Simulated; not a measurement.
The system is MnPt3.

```xyz
4
Lattice="3.9000 0.0000 0.0000 0.0000 3.9000 0.0000 0.0000 0.0000 3.9000" Properties=species:S:1:pos:R:3 pbc="T T T"
Pt    1.9500    1.9500    0.0000
Pt    1.9500    0.0000    1.9500
Pt    0.0000    1.9500    1.9500
Mn    0.0000    0.0000    0.0000
```

Base run:

```yaml
Program: an electronic-structure code
Functional: PBE
Potentials_or_basis: built-in PAW
Cutoff: "420 eV (not typed: the program's choice for these potentials)"
k_mesh: 7 × 7 × 7
Occupations: fermi-dirac, width 0.05 eV
Spin: collinear spin, random start
Starting_moments: "[0.0, 0.0, 0.0, 4.24] μB"
```

Its results: band gap on the k mesh none (metal or under the smearing width); pressure 4.8 GPa.

Question: After a change of settings the same cell gave: band gap on the k mesh none (metal or under the smearing width); pressure -5.5 GPa. Which change was it?
A. spin from collinear spin, random start to no spin polarisation
B. spin from collinear spin, random start to collinear spin, ferromagnetic start; moments at the start from [0.0, 0.0, 0.0, 4.24] to [0.0, 0.0, 0.0, 4.0]
C. spin from collinear spin, random start to collinear spin, ferromagnetic start; moments at the start from [0.0, 0.0, 0.0, 4.24] to [0.0, 0.0, 0.0, 5.5]

Answer: A.

Time and hardware: 4 timed runs behind this (PBE single point; inputs of 4 atoms) needed 2.1 to 5.1 s of wall time each, on 2 threads of Arm Neoverse V1. Launch command: `dft run input.yaml --threads 2 --pin off --max-ram 5632MiB --backend cpu --events-out ev --progress --plain --runs-dir out`. The hosts were shared, so the times are rough. The program was a development build.
